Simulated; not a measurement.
The cell is COD entry 9009103, as deposited and not checked against the literature; nothing was relaxed. Its inner coordinates are ideal values, not refined ones.

Below is the log of a run of the program.

```
I: output.efg is read without spin–orbit coupling, which moves field gradients at and beside such atoms by some per cent and up to a factor of two; PAW files take it under magnetization.noncollinear and magnetization.spin_orbit
Engine: dft
Pseudopotentials: kind: paw
Pseudopotential: Fe, paw, valence charge 16, recommended cutoff 420 eV (normal)
Pseudopotential: I, paw, valence charge 17, recommended cutoff 420 eV (normal)
Functional definition: PBE
  parameter kappa = 0.804
  parameter beta = 0.06672455060314922
  exchange = pbe_x(kappa = kappa, mu = beta*pi^2/3)
  correlation = pbe_c(beta = beta)
Crystal: 3 atoms, lattice volume = 95.411 Å³
Basis set: ecut = 420 eV, 1883 PW (Γ), exchange–correlation on 60×60×96 points (8 copies of the dense FFT grid, shifted against one another)
Bands: 32, of which v1, the nominal top of the filled ones, is band 25 counted from 1 (24 counted from 0)
Symmetry: 12 space group operations
Space group: P-3m1 (ITA 164), of the structure as read, at distance tolerance 4.6e-5 Å
Magnetic group: BNS 164.85 (UNI 1315), of the structure as read, at distance tolerance 4.6e-5 Å
k-points: 72 of 600
Non-local potential: Fe, projectors of the file, l = 0: 3, l = 1: 2, l = 2: 3, l = 3: 1
Non-local potential: I, projectors of the file, l = 0: 2, l = 1: 2, l = 2: 2, l = 3: 2
PAW form: soft (Blöchl's): semilocal exchange-correlation on the pseudo side does not see the compensation charge
PAW one-centre angular grid: Fe, 590 points (default); XC on 64 Gauss nodes
PAW one-centre angular grid: I, 590 points (default); XC on 64 Gauss nodes
Initial density: superposition of atomic densities (chi_scale 0.1, normalization cell, long waves kept (reshape's long-wave potential 0.11 eV rms))
Starting moments: Σ|m| = 3 μB on 1 of 3 sites
Initial wavefunctions: pseudopotential atomic-orbital guess
Functional: x = pbe(κ = 0.804, μ = 0.2195149727645171), c = pbe(β = 0.06672455060314922)
SCF iter   1: F=—  HF=-19506.321595 eV  |F-HF|=—  |Δ(HF+E_count)|=         —  Δρ=5.29e-2 (↑5.29e-2 ↓4.50e-2)  dr2=1.49e1  dr2_m=6.02e-2  M=3.197 μB ∫|m|=3.200 μB  β_m=0.30  ethr=3.10e-3  ⟨swp⟩=8.0  Hψ=20550  notcnv=0
Mixer restart at iter 1: flushing history
preconditioner: auto → Kerker (q_TF=auto, 2.450 Å⁻¹)  [metal: Δε(μ)=0.002 eV  Ē_g=8.286 eV  σ=0.030 eV  W_gap=0.01  n_scr=22 (ndim 8)  ℏωp=17.8 eV  f_vac=0.065  D(μ)=10.75/eV (n_scr^D=134)]
spin=Collinear: Kerker preconditioning applied to the charge; magnetization (m = ρ↑ − ρ↓) channel mixes plain (no charge-response kernel on spin).
SCF iter   2: F=—  HF=-19506.849645 eV  |F-HF|=—  |Δ(HF+E_count)|=   5.28e-1  Δρ=2.82e-2 (↑2.82e-2 ↓2.21e-2)  dr2=2.69e0  dr2_m=3.87e-1  M=3.884 μB ∫|m|=3.888 μB  β_m=0.35  ethr=3.10e-3  ⟨swp⟩=3.3  Hψ=12206  notcnv=0  defer=229
SCF iter   3: F=—  HF=-19506.690278 eV  |F-HF|=—  |Δ(HF+E_count)|=   1.59e-1  Δρ=1.75e-2 (↑1.75e-2 ↓1.71e-2)  dr2=1.19e0  dr2_m=1.91e-1  M=3.994 μB ∫|m|=4.000 μB  β_m=0.53  ethr=3.10e-3  ⟨swp⟩=2.2  Hψ=6429  notcnv=0  defer=244
SCF iter   4: F=—  HF=-19506.462575 eV  |F-HF|=—  |Δ(HF+E_count)|=   2.28e-1  Δρ=6.53e-3 (↑3.56e-3 ↓6.53e-3)  dr2=1.29e-1  dr2_m=3.77e-3  M=4.000 μB ∫|m|=4.022 μB  β_m=0.78  ethr=2.38e-3  ⟨swp⟩=3.1  Hψ=6568  notcnv=0  defer=244
SCF iter   5: F=—  HF=-19506.498927 eV  |F-HF|=—  |Δ(HF+E_count)|=         —  Δρ=3.61e-3 (↑3.53e-3 ↓3.61e-3)  dr2=2.35e-2  dr2_m=9.37e-3  M=4.000 μB ∫|m|=4.021 μB  β_m=0.78  ethr=2.57e-4  ⟨swp⟩=2.9  Hψ=7679  notcnv=0  defer=250
Mixer restart at iter 5: flushing history
SCF iter   6: F=—  HF=-19506.498184 eV  |F-HF|=—  |Δ(HF+E_count)|=   7.43e-4  Δρ=1.40e-3 (↑1.24e-3 ↓1.40e-3)  dr2=1.16e-2  dr2_m=8.58e-4  M=4.000 μB ∫|m|=4.021 μB  β_m=0.89  ethr=4.70e-5  ⟨swp⟩=2.0  Hψ=5325  notcnv=0  defer=249
SCF iter   7: F=—  HF=-19506.498532 eV  |F-HF|=—  |Δ(HF+E_count)|=   3.48e-4  Δρ=8.45e-4 (↑5.77e-4 ↓8.45e-4)  dr2=4.91e-3  dr2_m=3.31e-5  M=4.000 μB ∫|m|=4.021 μB  β_m=0.94  ethr=2.31e-5  ⟨swp⟩=2.0  Hψ=6620  notcnv=0  defer=249
SCF iter   8: F=—  HF=-19506.499151 eV  |F-HF|=—  |Δ(HF+E_count)|=   6.18e-4  Δρ=1.01e-3 (↑1.01e-3 ↓7.47e-4)  dr2=2.69e-3  dr2_m=2.46e-5  M=4.000 μB ∫|m|=4.021 μB  β_m=0.78  ethr=9.82e-6  ⟨swp⟩=2.0  Hψ=8822  notcnv=0  defer=249
SCF iter   9: F=—  HF=-19506.498743 eV  |F-HF|=—  |Δ(HF+E_count)|=   4.07e-4  Δρ=1.74e-4 (↑1.31e-4 ↓1.74e-4)  dr2=2.97e-4  dr2_m=5.02e-6  M=4.000 μB ∫|m|=4.021 μB  β_m=0.89  ethr=5.39e-6  ⟨swp⟩=2.0  Hψ=8818  notcnv=0  defer=249
SCF iter  10: F=—  HF=-19506.498839 eV  |F-HF|=—  |Δ(HF+E_count)|=   9.59e-5  Δρ=2.01e-4 (↑5.55e-5 ↓2.01e-4)  dr2=5.37e-5  dr2_m=5.86e-6  M=4.000 μB ∫|m|=4.021 μB  β_m=0.95  ethr=5.94e-7  ⟨swp⟩=2.1  Hψ=5965  notcnv=0  defer=249
SCF iter  11: F=—  HF=-19506.498856 eV  |F-HF|=—  |Δ(HF+E_count)|=   1.70e-5  Δρ=5.09e-5 (↑2.33e-5 ↓5.09e-5)  dr2=6.00e-6  dr2_m=2.88e-7  M=4.000 μB ∫|m|=4.021 μB  β_m=0.97  ethr=1.07e-7  ⟨swp⟩=2.3  Hψ=6728  notcnv=0  defer=249
SCF iter  12: F=—  HF=-19506.498859 eV  |F-HF|=—  |Δ(HF+E_count)|=   3.29e-6  Δρ=2.79e-5 (↑9.32e-6 ↓2.79e-5)  dr2=1.58e-6  dr2_m=1.29e-7  M=4.000 μB ∫|m|=4.021 μB  β_m=0.99  ethr=1.20e-8  ⟨swp⟩=2.9  Hψ=8453  notcnv=0  defer=249
SCF iter  13: F=—  HF=-19506.498861 eV  |F-HF|=—  |Δ(HF+E_count)|=   1.30e-6  Δρ=5.12e-6 (↑5.12e-6 ↓4.26e-6)  dr2=1.26e-7  dr2_m=1.17e-9  M=4.000 μB ∫|m|=4.021 μB  β_m=0.99  ethr=3.16e-9  ⟨swp⟩=2.0  Hψ=5981  notcnv=0  defer=249
SCF iter  14: F=-19506.498861 eV  HF=-19506.498861 eV  |F-HF|=1.13e-8  |Δ(HF+E_count)|=   1.72e-7  Δρ=1.98e-6 (↑1.34e-6 ↓1.98e-6)  dr2=1.74e-8  dr2_m=2.43e-10  M=4.000 μB ∫|m|=4.021 μB  ethr=2.00e-10  ⟨swp⟩=11.3  Hψ=22549  notcnv=0
SCF 1 converged in 14 iterations: F = -19506.498861 eV  dr2 = 1.74e-8
  greatest PAW one-centre occupation: 1.004 electrons in one spin orbital (limit 2), on the Fe atom at site 0 (counted from 0), in its partial waves of l = 1
NSCF: frozen V_eff on 65 k-points
SCF converged after 14 iterations
Magnetization: 4.0000 μB (27.0000 up, 23.0000 down)
Absolute magnetization: 4.0221 μB (∫|ρ↑−ρ↓|, with the PAW one-centre terms)
Spin contamination: 0.0186 ħ² per cell (⟨S²⟩ above its minimum at these occupations)
Per-site moments (μB) at R_I (Å): [(3.4747855838935813, 1.1875549404689831), (0.15983473583587196, 1.1875549404689831), (0.1598347358358724, 1.1875549404689831)]
Free energy (F): -19506.498861 eV
Harris-Foulkes:  -19506.498861 eV  (|F-HF|=1.13e-8)
Internal energy: -19506.489250 eV  (E = F + TS)
E sigma→0 (E₀):  -19506.494056 eV
Entropy (-TS):   -0.009611 eV (-3.204 meV/atom)
Fermi energy:    7.642965 eV
--- Per-component energies (eV) ---
  E_band       = -1117.042209
  E_kinetic    = 716.899360
  E_local      = -7341.747515  (includes V_loc(G=0)·N_el)
  E_nonlocal   = 49.103196
  E_hartree    = 3500.598959
  E_xc         = -368.907173
  E_vxc        = -402.113150  (∫ρ·V_xc dr)
  E_paw        = -11004.434208  (= ΣΔE_a)
  E_vpaw       = -1140.388875  (= ΣTr[D̂ρ^β])
  E_aug_tail   = 0.000851  (compensation charges beyond the density's cutoff)
  E_ewald      = -5058.002721
  E_smearing   = -0.009611  (= −TS)
  E_closure    = -0.000000  (closes the sum)
  Σ components = -19506.498861   (vs F -19506.498861, Δ=0.00e0)
--- Forces (eV/Å), atoms counted from 1 ---
  atom   1  Fe    -0.00000000     0.00000000     0.00000000
  atom   2  I     -0.00000000     0.00000000    -0.58387816
  atom   3  I      0.00000000    -0.00000000     0.58387816
  max |Σ_I F_I| component: 5.30e-31 eV/Å
--- Stress (GPa, compression-positive) ---
       -1.075079      -0.000000       0.000000
       -0.000000      -1.075079       0.000000
        0.000000       0.000000      -1.455966
  P = ⅓ Tr σ = -1.2020 GPa (-12.020 kbar)
--- PAW observables at the nuclei: V_zz in 10²¹ V/m², potentials from the cell's mean, atoms counted from 1 ---
  atom   1  Fe V_zz =    +0.933438   η = 0.0000   by run symmetry: allowed
            electrostatic potential = -3202.290289 V   contact ρ = 100558.402483 e/Å³   contact ρ_s (e/Å³): all electrons -2.425807, valence +5.504332
  atom   2  I  V_zz =    -2.058646   η = 0.0000   by run symmetry: allowed
            electrostatic potential = -8888.180770 V   contact ρ = 1603936.568625 e/Å³   contact ρ_s (e/Å³): all electrons +2.753806, valence +2.695411
  atom   3  I  V_zz =    -2.058646   η = 0.0000   by run symmetry: allowed
            electrostatic potential = -8888.180770 V   contact ρ = 1603936.568625 e/Å³   contact ρ_s (e/Å³): all electrons +2.753806, valence +2.695411
--- Band table (eV; the first three rows and the last of 144) ---
  k-point 0 ↑: bands = ["-81.7952", "-47.9229", "-47.8140", "-47.8140", "-37.4341", "-37.4341", "-37.4341", "-37.4341", "-37.4284", "-37.4284", "-37.4275", "-37.4275", "-37.4258", "-37.4254", "-5.9272", "-5.1312", "2.2997", "3.6803", "3.6803", "4.4851", "4.6725", "4.6725", "6.4033", "6.4904", "6.4904", "7.0545", "7.0545", "10.2583", "11.5646", "13.6462", "13.6462", "15.1147"]
  k-point 1 ↑: bands = ["-81.7952", "-47.9229", "-47.8140", "-47.8140", "-37.4341", "-37.4341", "-37.4341", "-37.4341", "-37.4283", "-37.4283", "-37.4276", "-37.4276", "-37.4258", "-37.4254", "-5.8883", "-5.1870", "2.4568", "3.6835", "3.6835", "4.4899", "4.6723", "4.6723", "6.0272", "6.4466", "6.4466", "7.1024", "7.1024", "10.6111", "11.6060", "13.5856", "13.5856", "15.0080"]
  k-point 2 ↑: bands = ["-81.7952", "-47.9229", "-47.8140", "-47.8140", "-37.4341", "-37.4341", "-37.4341", "-37.4341", "-37.4282", "-37.4282", "-37.4277", "-37.4277", "-37.4257", "-37.4255", "-5.7854", "-5.3232", "2.8502", "3.6901", "3.6901", "4.5163", "4.6720", "4.6720", "5.2720", "6.3735", "6.3735", "7.1837", "7.1837", "11.2555", "11.6894", "13.4739", "13.4739", "14.7650"]
  k-point 71 ↓: bands = ["-77.9349", "-44.0761", "-44.0698", "-44.0696", "-37.4006", "-37.4005", "-37.4003", "-37.4003", "-37.3968", "-37.3968", "-37.3967", "-37.3965", "-37.3936", "-37.3936", "-4.7663", "-4.7486", "3.2114", "3.5280", "3.8050", "4.2868", "5.4139", "5.4143", "7.7243", "7.7385", "8.0363", "8.8007", "8.9515", "11.8663", "12.5491", "12.7691", "14.0873", "15.2216"]
--- Löwdin populations: 3 sites ---
  site symbol       q [e]    m [muB]
     0     Fe     15.1617     3.4723
     1      I     17.3095     0.2688
     2      I     17.3095     0.2688
  spilling = 0.004387 (of n_electrons = 50.000000)
--- Bader charges: 3 sites ---
  site symbol  charge [e]  shift [e]    m [muB]
     0     Fe      0.8834     0.0005     3.5102
     1      I     -0.4417     0.0003     0.2449
     2      I     -0.4417     0.0003     0.2449
  estimated error of the sums over rays = 2.9e-4 e
```

The cell and starting positions:

```
CELL_PARAMETERS angstrom
4.04000 0.00000 0.00000
-2.02000 3.49874 0.00000
0.00000 0.00000 6.75000
ATOMIC_POSITIONS crystal
Fe 0.00000 0.00000 0.00000
I 0.33333 0.66667 0.25000
I 0.66667 0.33333 0.75000
```

Parts of the input that the log doesn't repeat:

```yaml
  band_path:
    path:
      - [0.0, 0.0, 0.0]
      - [0.5, 0.0, 0.0]
      - [0.3333333333, 0.3333333333, 0.0]
      - [0.0, 0.0, 0.0]
      - [0.0, 0.0, 0.5]
      - [0.5, 0.0, 0.5]
      - [0.3333333333, 0.3333333333, 0.5]
      - [0.0, 0.0, 0.5]
      - [0.5, 0.0, 0.5]
    npoints: 8
output:
  forces: true
  stress: true
  eigenvalues: true
  efg: { contact_densities: true }
  populations: true
  bader: true
  dos: { projected: true, de: 0.2, e_range: [-14, 8] }
```

(1) Write the input that produced this log.

Results:

(1) 
```yaml
crystal:
  lattice:
    - [4.0399988606, 0.0, 0.0]
    - [-2.0199994303, 3.4987416446, 0.0]
    - [0.0, 0.0, 6.75]
  atoms:
    - { symbol: Fe, position: [0.0, 0.0, 0.0], spin: 3.0 }
    - { symbol: I, position: [0.3333333333, 0.6666666667, 0.25] }
    - { symbol: I, position: [0.6666666667, 0.3333333333, 0.75] }
magnetization:
  spin_polarized: true
kpoints:
  mp_grid: { grid: [10, 10, 6] }
  band_path:
    path:
      - [0.0, 0.0, 0.0]
      - [0.5, 0.0, 0.0]
      - [0.3333333333, 0.3333333333, 0.0]
      - [0.0, 0.0, 0.0]
      - [0.0, 0.0, 0.5]
      - [0.5, 0.0, 0.5]
      - [0.3333333333, 0.3333333333, 0.5]
      - [0.0, 0.0, 0.5]
      - [0.5, 0.0, 0.5]
    npoints: 8
scf:
  occupations: { method: fermi_dirac, width: 0.03 }
hamiltonian:
  xc: pbe
  pseudopotentials: { kind: paw }
output:
  forces: true
  stress: true
  eigenvalues: true
  efg: { contact_densities: true }
  populations: true
  bader: true
  dos: { projected: true, de: 0.2, e_range: [-14, 8] }
```
This is the input that was run; digits and keys that the log doesn't show could differ in an equivalent one.

The run behind this (3 atoms in its input) needed 63 s on one thread (processor not recorded). The program was a development build.
